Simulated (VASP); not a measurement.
Here is a VASP 6.6.1 calculation.

Contents of INCAR:

```
SYSTEM = PtS
PREC = Accurate ; ENCUT = 520
EDIFF = 1E-7 ; ISMEAR = -1
SIGMA = 0.05 ; LREAL = .False.
LASPH = .True. ; NELM = 80
ALGO = Normal ; ISIF = 2
LWAVE = .False. ; LCHARG = .False.
GGA = PE ; NBANDS = 24
```

Contents of KPOINTS:

```
Automatic mesh
0
Gamma
  8 8 5
  0 0 0
```

File POSCAR:

```
PtS
1.0
    3.4944617300      0.0000000000      0.0000000000
    0.0000000000      3.4944617300      0.0000000000
    0.0000000000      0.0000000000      6.1162938900
Pt S
2 2
Direct
    0.0000000000      0.5000000000      0.0000000000
    0.5000000000      0.0000000000      0.5000000000
    0.0000000000      0.0000000000      0.2500000000
    0.0000000000      0.0000000000      0.7500000000
```

Potentials or basis: VASP PAW PBE potentials, release 64 (Pt, S).

The run is started by

```bash
$ cat potpaw_PBE.64/Pt/POTCAR potpaw_PBE.64/S/POTCAR > POTCAR
$ mpirun -np 1 vasp_std > vasp.out
```

Problem. What does it give for the pressure?

Solution. 2.3 GPa.

Problem. Estimate the band gap on the k mesh.

Solution. 0.40 eV, direct.

Stress tensor (GPa, compression positive):
```
2.36 0.00 0.00
0.00 2.36 0.00
0.00 0.00 2.04
```

Caveat: spin-orbit coupling is left out, which moves the levels of the heavy elements; an odd mesh through Γ misses points on the zone boundary, where band edges often lie.

Time and hardware: the PBE single point behind this (4 atoms in its input) took 56 s (wall time) on one MPI rank of Intel Xeon Platinum 8488C (Sapphire Rapids). The host was shared with other jobs, which can slow a run.
